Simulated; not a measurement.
# TiCo3: how settings move the results

An exercise on one series of results from a longer session: the logs are not shown, and one member is left open.

Computed with an electronic-structure code (DFT PBEsol, scalar-relativistic, plane waves, PAW for the base; runs at other levels say so in their headings and inputs, unless a step's input says otherwise).

1 further run of the same task is left out (set aside as unsound or not needed).

## The system as given

It takes space group Pm-3m (No. 221, cubic). The conventional cell has a = 3.614 Å, b = 3.614 Å, c = 3.614 Å, α = 90.00°, β = 90.00°, γ = 90.00°. Around Ti (site symmetry m-3m) lie 12 Co at 2.56 Å. Co (site symmetry 4/mmm) has 4 Ti at 2.56 Å and 8 Co at 2.56 Å as nearest neighbours.

As a file:

```cif
data_structure
_symmetry_space_group_name_H-M 'Pm-3m'
_symmetry_Int_Tables_number 221
_cell_length_a 3.6140
_cell_length_b 3.6140
_cell_length_c 3.6140
_cell_angle_alpha 90.000
_cell_angle_beta 90.000
_cell_angle_gamma 90.000
_cell_volume 47.20
loop_
_atom_site_label
_atom_site_type_symbol
_atom_site_symmetry_multiplicity
_atom_site_Wyckoff_symbol
_atom_site_fract_x
_atom_site_fract_y
_atom_site_fract_z
_atom_site_occupancy
Ti1 Ti 1 a 0.00000 0.00000 0.00000 1
Co1 Co 3 c 0.00000 0.50000 0.50000 1
```

Source of the structure: the Crystallography Open Database. It is taken as it stands there.

## The base run, which the others are set against

Contents of input.yaml:

```yaml
crystal:
  lattice:
    - [3.614, 0.0, 0.0]
    - [0.0, 3.614, 0.0]
    - [0.0, 0.0, 3.614]
  atoms:
    - { symbol: Ti, position: [0.0, 0.0, 0.0], spin: -0.41 }
    - { symbol: Co, position: [0.0, 0.5, 0.5], spin: 1.22 }
    - { symbol: Co, position: [0.5, 0.0, 0.5], spin: 1.22 }
    - { symbol: Co, position: [0.5, 0.5, 0.0], spin: 1.22 }
basis:
  ecutwfc: 420
kpoints:
  mp_grid: { grid: [12, 12, 12] }
hamiltonian:
  xc: pbesol
scf:
  occupations: { method: gaussian, width: 0.1 }
output:
  forces: true
  stress: true
  eigenvalues: true
  populations: true
magnetization:
  spin_polarized: true
```

Its results, from an earlier run: -4438.4827 eV/atom at zero smearing, pressure -10.27 GPa, largest force 0.000 eV/Å, no gap on the mesh, site moments Ti -0.38, Co +1.10 (×3) μB, in 14 SCF cycles and 19 s.

Set-up of the first run:

Contents of input.yaml:

```yaml
crystal:
  lattice:
    - [3.614, 0.0, 0.0]
    - [0.0, 3.614, 0.0]
    - [0.0, 0.0, 3.614]
  atoms:
    - { symbol: Ti, position: [0.0, 0.0, 0.0], spin: -0.42 }
    - { symbol: Co, position: [0.0, 0.5, 0.5], spin: 1.21 }
    - { symbol: Co, position: [0.5, 0.0, 0.5], spin: 1.21 }
    - { symbol: Co, position: [0.5, 0.5, 0.0], spin: 1.21 }
basis:
  ecutwfc: 420
kpoints:
  mp_grid: { grid: [12, 12, 12] }
hamiltonian:
  xc: lda
scf:
  occupations: { method: gaussian, width: 0.1 }
output:
  forces: true
  stress: true
  eigenvalues: true
  populations: true
magnetization:
  spin_polarized: true
```

The run is started by

```sh
$ dft run input.yaml --threads 1 --pin off --max-ram 2560MiB --backend cpu --events-out ev --progress --plain --runs-dir out
```

Among the steps run: Functional: LDA; Functional: PBE; Functional: r2SCAN.

One of the session's tables, all rows but one given; the rest of the session is left out.

It belongs to the step «The sweep of the functional side by side». 

| functional | pressure (GPa) |
| --- | --- |
| PBEsol | -10.3 |
| LDA | ? |
| PBE | -1.5 |
| r2SCAN | -4.3 |

Estimate the missing values for LDA.

The run gave: pressure (GPa): -17.9. In the column «pressure (GPa)» it is the lowest.

Caveats from the session: The magnetic state reached may not be the lowest one. Warnings in the runs' records: stability check not made.

Wall-clock times with 4 atoms in the input, where recorded: PBE single point, 17 s; LDA single point, 19 s; PBEsol single point, 20 s; r2SCAN single point, 49 s. They ran on one thread of Intel Xeon 6975P-C (Granite Rapids). This isn't a like-for-like benchmark. The hosts were shared, so the times are rough. The program was a development build.
